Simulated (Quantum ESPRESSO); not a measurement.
A run of Quantum ESPRESSO 7.5:

pw.in

```
&CONTROL
  calculation = 'scf'
  prefix = 'pwscf'
  outdir = './tmp'
  pseudo_dir = './pseudo'
  tprnfor = .true.
  tstress = .true.
  disk_io = 'low'
/
&SYSTEM
  ibrav = 0
  nat = 2
  ntyp = 2
  ecutwfc = 55
  ecutrho = 440
  nbnd = 16
  occupations = 'smearing'
  smearing = 'fd'
  degauss = 0.00367493
/
&ELECTRONS
  conv_thr = 4d-10
  electron_maxstep = 120
  mixing_beta = 0.5
/
ATOMIC_SPECIES
As    74.9216 As.pbe-n-rrkjus_psl.0.2.UPF
Ge    72.6300 ge_pbe_v1.4.uspp.F.UPF
CELL_PARAMETERS angstrom
  -1.8665950000    1.8665950000    3.0290370000
   1.8665950000   -1.8665950000    3.0290370000
   1.8665950000    1.8665950000   -3.0290370000
ATOMIC_POSITIONS crystal
As     0.4159460000    0.4159460000    0.0000000000
Ge     0.9980540000    0.9980540000    0.0000000000
K_POINTS automatic
10 10 10 0 0 0
```

pp_density.in

```
&INPUTPP
  prefix = 'pwscf'
  outdir = './tmp'
  filplot = 'density.dat'
  plot_num = 0
/
&PLOT
  nfile = 1
  filepp(1) = 'density.dat'
  iflag = 3
  output_format = 6
  fileout = 'density.cube'
/
```

pp_potential.in

```
&INPUTPP
  prefix = 'pwscf'
  outdir = './tmp'
  filplot = 'potential.dat'
  plot_num = 11
/
&PLOT
  nfile = 1
  filepp(1) = 'potential.dat'
  iflag = 3
  output_format = 6
  fileout = 'potential.cube'
/
```

Potentials or basis: SSSP 1.3 efficiency PBE.

The run is started by

```bash
$ OMP_NUM_THREADS=1 pw.x -in pw.in > pw.out
$ OMP_NUM_THREADS=1 pp.x -in pp_density.in > pp_density.out
$ OMP_NUM_THREADS=1 pp.x -in pp_potential.in > pp_potential.out
```

Hardware: 1 thread of Intel(R) Xeon(R) Platinum 8375C CPU @ 2.90GHz (Ice Lake) (shared host).

**Question.** Estimate the wall time of this run.

**Answer.** Wall time 80 s on 1 thread of Intel(R) Xeon(R) Platinum 8375C CPU @ 2.90GHz (Ice Lake), on a shared host, peak memory 0.27 GiB. Counts: scf iterations 8, bands 16, k points 102, g dense 44459.
